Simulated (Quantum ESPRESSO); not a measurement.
# LaC2 under changes of volume

One of the cells (16.952 Å³/atom); the others are scaled copies at fixed shape and fractional positions:

```
La C
1.0
    -1.96700    1.96700    3.28600
     1.96700   -1.96700    3.28600
     1.96700    1.96700   -3.28600
La C
1 2
Cartesian
  0.0000 0.0000 0.0000
  0.0000 0.0000 3.9235
  0.0000 0.0000 2.6485
```

| Property | Result |
| --- | --- |
| Program | Quantum ESPRESSO 7.5 |
| Functional | LDA |
| Potentials or basis | GBRV 1.5 LDA |
| Cutoff | 612 eV |
| Density cutoff | 4898 eV |
| k mesh | 10 × 10 × 10 |
| Occupations | fermi-dirac, width 0.05 eV |
| Spin | no spin polarisation |

| volume (Å³/atom) | energy over the lowest point (meV/atom) | pressure (GPa) | largest force (eV/Å) |
| --- | --- | --- | --- |
| 15.935 | 7.57 | 4.7 | 2.577 |
| 16.274 | 0.66 | 1.6 | 1.983 |
| 16.613 | 0.00 | -1.2 | 1.426 |
| 16.952 | 4.95 | -3.7 | 0.903 |
| 17.291 | 14.98 | -6.0 | 0.410 |
| 17.630 | ? | ? | ? |
| 17.969 | 48.27 | -9.8 | 0.489 |

What does the run at 17.630 Å³/atom give?

Energy over the lowest point 29.55 meV/atom; pressure -8.0 GPa; largest force 0.053 eV/Å.

Worked out: A Birch-Murnaghan fit of order 3 (a polynomial in V^(-2/3)) to the other rows has its minimum at 16.48 Å³/atom with B0 = V·E''(V) = 134 GPa and B' = 4.1 at fixed shape and positions, which overstates the stiffness. It gives 29.57 meV/atom at 17.630 Å³/atom, against the run's 29.55, and -dE/dV = -7.9 GPa, against -8.0.

Energies are extrapolated to zero smearing.

Caveats: forces of over 1 eV/Å show positions far from the minimum, so gaps and moduli don't describe the material at rest (some runs).

Time and hardware: 7 timed runs behind this (LDA single point; inputs of 3 atoms) needed 32 to 39 s of wall time each (median 33 s), on 2 MPI ranks of Arm Neoverse V2. Launch command: `OMP_NUM_THREADS=1 mpirun -n 2 pw.x -nk 2 -in pw.in > pw.out`. The hosts were shared with other jobs.
